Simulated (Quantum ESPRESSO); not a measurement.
# TlBr (Pm-3m) in Quantum ESPRESSO: a series of runs

One crystal, TlBr, is run at these levels: PBE, PBE+D3(BJ); tasks: band structure, single point, equation of state.

All numbers are computed with Quantum ESPRESSO 7.5; they aren't measurements. Logs are shortened: lines on timing, memory, paths and dates and some standing lists are left out, and cuts for length are marked.

## 1. The crystal as given

It takes space group Pm-3m (No. 221, cubic). Conventional cell: a = 3.980 Å, b = 3.980 Å, c = 3.980 Å, α = 90.00°, β = 90.00°, γ = 90.00°. Around Tl (site symmetry m-3m) lie 8 Br at 3.45 Å. Br (site symmetry m-3m) is surrounded by 8 Tl at 3.45 Å.

## 2. Band structure, PBE

Input file pw.in:

```
&CONTROL
  calculation = 'scf'
  prefix = 'pwscf'
  outdir = './tmp'
  pseudo_dir = './pseudo'
  tprnfor = .true.
  tstress = .true.
  disk_io = 'low'
/
&SYSTEM
  ibrav = 0
  nat = 2
  ntyp = 2
  ecutwfc = 62
  nbnd = 16
  occupations = 'smearing'
  smearing = 'fd'
  degauss = 0.00367493
/
&ELECTRONS
  conv_thr = 4d-10
  electron_maxstep = 120
  mixing_beta = 0.5
/
ATOMIC_SPECIES
Tl   204.3800 Tl.upf
Br    79.9040 Br.upf
CELL_PARAMETERS angstrom
   3.9800000000    0.0000000000    0.0000000000
   0.0000000000    3.9800000000    0.0000000000
   0.0000000000    0.0000000000    3.9800000000
ATOMIC_POSITIONS angstrom
Tl     0.0000000000    0.0000000000    0.0000000000
Br     1.9900000000    1.9900000000    1.9900000000
K_POINTS automatic
7 7 7 0 0 0
```

Input file bands.in:

```
&CONTROL
  calculation = 'bands'
  prefix = 'pwscf'
  outdir = './tmp'
  pseudo_dir = './pseudo'
  disk_io = 'low'
  verbosity = 'high'
/
&SYSTEM
  ibrav = 0
  nat = 2
  ntyp = 2
  ecutwfc = 62
  nbnd = 16
  occupations = 'smearing'
  smearing = 'fd'
  degauss = 0.00367493
/
&ELECTRONS
  conv_thr = 1d-08
  electron_maxstep = 120
  mixing_beta = 0.5
  diago_full_acc = .true.
/
ATOMIC_SPECIES
Tl   204.3800 Tl.upf
Br    79.9040 Br.upf
CELL_PARAMETERS angstrom
   3.9800000000    0.0000000000    0.0000000000
   0.0000000000    3.9800000000    0.0000000000
   0.0000000000    0.0000000000    3.9800000000
ATOMIC_POSITIONS angstrom
Tl     0.0000000000    0.0000000000    0.0000000000
Br     1.9900000000    1.9900000000    1.9900000000
K_POINTS crystal
60
 0.0000000000  0.0000000000  0.0000000000 1
 0.0000000000  0.0714285714  0.0000000000 1
 0.0000000000  0.1428571429  0.0000000000 1
 0.0000000000  0.2142857143  0.0000000000 1
 0.0000000000  0.2857142857  0.0000000000 1
 0.0000000000  0.3571428571  0.0000000000 1
 0.0000000000  0.4285714286  0.0000000000 1
 0.0000000000  0.5000000000  0.0000000000 1
 0.0714285714  0.5000000000  0.0000000000 1
 0.1428571429  0.5000000000  0.0000000000 1
 0.2142857143  0.5000000000  0.0000000000 1
 0.2857142857  0.5000000000  0.0000000000 1
 0.3571428571  0.5000000000  0.0000000000 1
 0.4285714286  0.5000000000  0.0000000000 1
 0.5000000000  0.5000000000  0.0000000000 1
 0.4545454545  0.4545454545  0.0000000000 1
 0.4090909091  0.4090909091  0.0000000000 1
 0.3636363636  0.3636363636  0.0000000000 1
 0.3181818182  0.3181818182  0.0000000000 1
 0.2727272727  0.2727272727  0.0000000000 1
 0.2272727273  0.2272727273  0.0000000000 1
 0.1818181818  0.1818181818  0.0000000000 1
 0.1363636364  0.1363636364  0.0000000000 1
 0.0909090909  0.0909090909  0.0000000000 1
 0.0454545455  0.0454545455  0.0000000000 1
 0.0000000000  0.0000000000  0.0000000000 1
 0.0357142857  0.0357142857  0.0357142857 1
 0.0714285714  0.0714285714  0.0714285714 1
 0.1071428571  0.1071428571  0.1071428571 1
 0.1428571429  0.1428571429  0.1428571429 1
 0.1785714286  0.1785714286  0.1785714286 1
 0.2142857143  0.2142857143  0.2142857143 1
 0.2500000000  0.2500000000  0.2500000000 1
 0.2857142857  0.2857142857  0.2857142857 1
 0.3214285714  0.3214285714  0.3214285714 1
 0.3571428571  0.3571428571  0.3571428571 1
 0.3928571429  0.3928571429  0.3928571429 1
 0.4285714286  0.4285714286  0.4285714286 1
 0.4642857143  0.4642857143  0.4642857143 1
 0.5000000000  0.5000000000  0.5000000000 1
 0.4545454545  0.5000000000  0.4545454545 1
 0.4090909091  0.5000000000  0.4090909091 1
 0.3636363636  0.5000000000  0.3636363636 1
 0.3181818182  0.5000000000  0.3181818182 1
 0.2727272727  0.5000000000  0.2727272727 1
 0.2272727273  0.5000000000  0.2272727273 1
 0.1818181818  0.5000000000  0.1818181818 1
 0.1363636364  0.5000000000  0.1363636364 1
 0.0909090909  0.5000000000  0.0909090909 1
 0.0454545455  0.5000000000  0.0454545455 1
 0.0000000000  0.5000000000  0.0000000000 1
 0.5000000000  0.5000000000  0.0000000000 1
 0.5000000000  0.5000000000  0.0625000000 1
 0.5000000000  0.5000000000  0.1250000000 1
 0.5000000000  0.5000000000  0.1875000000 1
 0.5000000000  0.5000000000  0.2500000000 1
 0.5000000000  0.5000000000  0.3125000000 1
 0.5000000000  0.5000000000  0.3750000000 1
 0.5000000000  0.5000000000  0.4375000000 1
 0.5000000000  0.5000000000  0.5000000000 1
```

Potentials or basis: PseudoDojo 0.4.1 SR PBE standard.

Run with:

```
$ OMP_NUM_THREADS=1 pw.x -in pw.in > pw.out
$ OMP_NUM_THREADS=1 pw.x -in bands.in > bands.out
```

pw.out:

```text
This program is part of the open-source Quantum ESPRESSO suite
     for quantum simulation of materials; please cite
[... 9 lines left out ...]
     --------------------
     sticks:   dense  smooth     PW     G-vecs:    dense   smooth      PW
     Sum        1109    1109    325                28113    28113    4385

     Using Slab Decomposition

     bravais-lattice index     =            0
     lattice parameter (alat)  =       7.5211  a.u.
     unit-cell volume          =     425.4473 (a.u.)^3
     number of atoms/cell      =            2
     number of atomic types    =            2
     number of electrons       =        20.00
     number of Kohn-Sham states=           16
     kinetic-energy cutoff     =      62.0000  Ry
     charge density cutoff     =     248.0000  Ry
     scf convergence threshold =      4.0E-10
     mixing beta               =       0.5000
     number of iterations used =            8  plain     mixing
     Exchange-correlation= PBE
                           (   1   4   3   4   0   0   0)

     celldm(1)=   7.521110  celldm(2)=   0.000000  celldm(3)=   0.000000
     celldm(4)=   0.000000  celldm(5)=   0.000000  celldm(6)=   0.000000

     crystal axes: (cart. coord. in units of alat)
               a(1) = (   1.000000   0.000000   0.000000 )
               a(2) = (   0.000000   1.000000   0.000000 )
               a(3) = (   0.000000   0.000000   1.000000 )

     reciprocal axes: (cart. coord. in units 2 pi/alat)
               b(1) = (  1.000000  0.000000  0.000000 )
               b(2) = (  0.000000  1.000000  0.000000 )
               b(3) = (  0.000000  0.000000  1.000000 )

     PseudoPot. # 1 for Tl read from file:
     Tl.upf
     Pseudo is Norm-conserving + core correction, Zval = 13.0
     Generated using ONCVPSP code by D. R. Hamann
     Using radial grid of 2032 points,  6 beta functions with:
                l(1) =   0
                l(2) =   0
                l(3) =   1
                l(4) =   1
                l(5) =   2
                l(6) =   2

     PseudoPot. # 2 for Br read from file:
     Br.upf
     Pseudo is Norm-conserving + core correction, Zval =  7.0
     Generated using ONCVPSP code by D. R. Hamann
     Using radial grid of 1098 points,  6 beta functions with:
                l(1) =   0
                l(2) =   0
                l(3) =   1
                l(4) =   1
                l(5) =   2
                l(6) =   2

     atomic species   valence    mass     pseudopotential
     Tl               13.00   204.38000     Tl( 1.00)
     Br                7.00    79.90400     Br( 1.00)

     48 Sym. Ops., with inversion, found

   Cartesian axes

     site n.     atom                  positions (alat units)
         1        Tl     tau(   1) = (   0.0000000   0.0000000   0.0000000  )
         2        Br     tau(   2) = (   0.5000000   0.5000000   0.5000000  )

     number of k points=    20  Fermi-Dirac smearing, width (Ry)=  0.0037
                       cart. coord. in units 2pi/alat
        k(    1) = (   0.0000000   0.0000000   0.0000000), wk =   0.0058309
        k(    2) = (   0.0000000   0.0000000   0.1428571), wk =   0.0349854
        k(    3) = (   0.0000000   0.0000000   0.2857143), wk =   0.0349854
        k(    4) = (   0.0000000   0.0000000   0.4285714), wk =   0.0349854
        k(    5) = (   0.0000000   0.1428571   0.1428571), wk =   0.0699708
        k(    6) = (   0.0000000   0.1428571   0.2857143), wk =   0.1399417
[... 12 lines left out ...]
        k(   19) = (   0.2857143   0.4285714   0.4285714), wk =   0.1399417
        k(   20) = (   0.4285714   0.4285714   0.4285714), wk =   0.0466472

     Dense  grid:    28113 G-vectors     FFT dimensions: (  40,  40,  40)

     Initial potential from superposition of free atoms

     starting charge      19.9950, renormalised to      20.0000
     Starting wfcs are   13 randomized atomic wfcs +    3 random wfcs

     Self-consistent Calculation

     iteration #  1     ecut=    62.00 Ry     beta= 0.50
     Davidson diagonalization with overlap
[... 54 lines left out ...]
     4.4991   5.1634   7.4633  11.1703  11.1703  13.2802  15.9187  17.7812

          k = 0.0000 0.1429 0.1429 (  3525 PWs)   bands (ev):

    -8.3268  -4.7559  -4.7316  -4.6136  -4.6059  -4.6021   0.4310   3.6739
     4.1886   4.6322  10.3911  11.3144  12.1184  13.0980  14.3590  16.8997

          k = 0.0000 0.1429 0.2857 (  3522 PWs)   bands (ev):

    -8.2369  -4.7476  -4.6796  -4.6308  -4.6289  -4.6006   0.2140   3.5821
     4.3658   4.9635   8.9189  11.0719  11.7192  13.4853  15.8107  16.7440

          k = 0.0000 0.1429 0.4286 (  3504 PWs)   bands (ev):

    -8.1616  -4.7434  -4.6482  -4.6439  -4.6363  -4.5982   0.0015   3.8498
     4.5190   4.9704   7.9783  10.8119  11.3650  13.6827  16.6174  17.6340

          k = 0.0000 0.2857 0.2857 (  3507 PWs)   bands (ev):

    -8.1679  -4.7250  -4.6376  -4.6281  -4.6263  -4.6204   0.3965   2.9709
     4.4742   4.7684   8.8575  10.6301  11.8365  14.1585  15.8727  16.4938

          k = 0.0000 0.2857 0.4286 (  3514 PWs)   bands (ev):

    -8.1110  -4.7153  -4.6414  -4.6236  -4.6190  -4.5960   0.4877   2.9526
     4.0901   4.5647   8.9818  10.4098  11.8886  14.0053  16.3114  16.4582

          k = 0.0000 0.4286 0.4286 (  3498 PWs)   bands (ev):

    -8.0698  -4.7015  -4.6363  -4.6352  -4.6044  -4.5554   1.1458   2.4710
     3.0146   4.6022   9.8490  10.2526  12.4676  13.3632  15.8443  15.9198

          k = 0.1429 0.1429 0.1429 (  3524 PWs)   bands (ev):

    -8.2907  -4.7298  -4.7298  -4.6146  -4.6146  -4.6085   0.4096   3.7735
     3.7735   4.9486  10.3773  11.1127  11.1127  14.1425  14.1425  17.7482

          k = 0.1429 0.1429 0.2857 (  3530 PWs)   bands (ev):

    -8.2072  -4.7257  -4.6726  -4.6423  -4.6207  -4.6088   0.3063   3.5142
     4.0161   5.0559   9.1883  10.5661  11.3552  13.9919  15.7420  16.8064

          k = 0.1429 0.1429 0.4286 (  3495 PWs)   bands (ev):

    -8.1375  -4.7221  -4.6645  -4.6295  -4.6236  -4.6080   0.1681   3.6963
     4.2349   4.7784   8.4139  10.0740  11.7284  14.0896  16.1500  17.0030

          k = 0.1429 0.2857 0.2857 (  3511 PWs)   bands (ev):

    -8.1389  -4.6970  -4.6520  -4.6410  -4.6306  -4.6091   0.5142   3.0991
     4.0525   4.7287   9.1890  10.1953  11.0005  14.6021  15.8964  16.8306

          k = 0.1429 0.2857 0.4286 (  3492 PWs)   bands (ev):

    -8.0825  -4.6876  -4.6679  -4.6353  -4.6125  -4.5930   0.6510   3.0472
     4.0640   4.2320   9.0465   9.6345  11.5584  14.4324  15.9019  16.1761

          k = 0.1429 0.4286 0.4286 (  3510 PWs)   bands (ev):

    -8.0375  -4.6720  -4.6586  -4.6525  -4.6162  -4.5546   1.3014   2.6201
     3.1141   4.3150   9.3748   9.6744  11.2162  13.9173  16.2141  16.3846

          k = 0.2857 0.2857 0.2857 (  3512 PWs)   bands (ev):

    -8.0721  -4.6700  -4.6700  -4.6317  -4.6317  -4.6093   0.8216   3.4218
     3.4218   4.4017   9.2853   9.2853  10.3737  15.7466  15.7726  15.7726

          k = 0.2857 0.2857 0.4286 (  3502 PWs)   bands (ev):

    -8.0169  -4.6953  -4.6677  -4.6300  -4.6245  -4.5820   1.1195   3.1786
     3.7311   3.8572   8.5798   8.9188  10.5019  15.2828  15.8875  16.6098

          k = 0.2857 0.4286 0.4286 (  3494 PWs)   bands (ev):

    -7.9625  -4.6992  -4.6907  -4.6551  -4.6050  -4.5530   1.7380   3.0038
     3.3175   3.7656   8.3273   8.5589   9.4861  15.4821  16.9891  17.1631

          k = 0.4286 0.4286 0.4286 (  3518 PWs)   bands (ev):

    -7.8995  -4.7205  -4.7205  -4.6998  -4.5518  -4.5518   2.2774   3.3598
     3.3892   3.3892   7.7168   7.7168   8.2310  17.1970  17.6927  17.6927

     the Fermi energy is     6.3861 ev

!    total energy              =    -153.20312875 Ry
     estimated scf accuracy    <          1.0E-10 Ry
     smearing contrib. (-TS)   =      -0.00000000 Ry
     internal energy E=F+TS    =    -153.20312875 Ry

     The total energy is F=E-TS. E is the sum of the following terms:
     one-electron contribution =     -30.89318040 Ry
     hartree contribution      =      28.05988584 Ry
     xc contribution           =     -48.72483770 Ry
     ewald contribution        =    -101.64499650 Ry

     convergence has been achieved in  10 iterations

     Forces acting on atoms (cartesian axes, Ry/au):

     atom    1 type  1   force =     0.00000000    0.00000000    0.00000000
     atom    2 type  2   force =     0.00000000    0.00000000    0.00000000

     Total force =     0.000000     Total SCF correction =     0.000000

     Computing stress (Cartesian axis) and pressure

          total   stress  (Ry/bohr**3)                   (kbar)     P=       11.80
   0.00008022   0.00000000   0.00000000           11.80        0.00        0.00
   0.00000000   0.00008022   0.00000000            0.00       11.80        0.00
   0.00000000   0.00000000   0.00008022            0.00        0.00       11.80

=------------------------------------------------------------------------------=
   JOB DONE.
=------------------------------------------------------------------------------=
```

Run time: 29 s. Hardware: 1 thread of Intel Xeon Platinum 8375C at 2.90GHz (Ice Lake), shared host; peak memory 0.09 GiB.

Results:

* Free energy: -2084.4348 eV
* Pressure: 1.2 GPa
* Band gap along the path: 1.86 eV, direct

Levels at the corners of the path, in eV from the valence-band top:
```csv
point,band 7,band 8,band 9,band 10,band 11,band 12,band 13,band 14
Γ,-4.65,-1.30,-1.30,-1.30,7.02,7.02,7.23,7.23
X,-5.53,-0.80,-0.80,0.00,1.86,5.77,5.77,8.04
M,-3.75,-2.92,-2.92,-0.71,4.88,4.88,7.39,7.70
Γ,-4.65,-1.30,-1.30,-1.30,7.02,7.02,7.23,7.23
R,-2.76,-1.92,-1.92,-1.92,2.15,2.15,2.15,12.81
X,-5.53,-0.80,-0.80,0.00,1.86,5.77,5.77,8.04
M,-3.75,-2.92,-2.92,-0.71,4.88,4.88,7.39,7.70
R,-2.76,-1.92,-1.92,-1.92,2.15,2.15,2.15,12.81
```

Caveat: spin-orbit coupling is left out, which moves the levels of the heavy elements.

(Continued in part 2 of 2.)
